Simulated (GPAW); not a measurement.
# GaN: equation of state with BLYP

The system is GaN.

```
Ga N
1.0
     0.00000    2.25350    2.25350
     2.25350    0.00000    2.25350
     2.25350    2.25350    0.00000
Ga N
1 1
Direct
  0.00000 0.00000 0.00000
  0.25000 0.25000 0.25000
```

The cell is a database's computed one.

```json
{
  "Program": "GPAW 26.7.0",
  "Task": "equation of state",
  "Functional": "BLYP",
  "Potentials or basis": "PAW data sets generated in the run's folder for this functional",
  "Cutoff": "800 eV",
  "Basis": "pw",
  "k mesh": "10 × 10 × 10",
  "Occupations": "fermi-dirac, width 0.05 eV",
  "Spin": "no spin polarisation"
}
```

The equilibrium volume is 12.50 Å³/atom (rough: see the caveat) and the bulk modulus is 161 GPa (rough).

Energy against volume, from the lowest point:
```tsv
volume (Å³/atom)	energy (meV/atom)
10.757	159.05
10.986	113.47
11.215	76.77
11.444	47.85
11.673	25.93
11.902	9.85
12.131	0.00
```

Wall time 70 s on 1 thread of Arm Neoverse V2 (shared host), peak memory 0.22 GiB.

Caveat: the data sets keep Ga 3d, Li 1s and Be 1s frozen, and some such compounds lay over 1.5 % in volume off other programs; the minimum lies near or beyond the end of the volumes run.
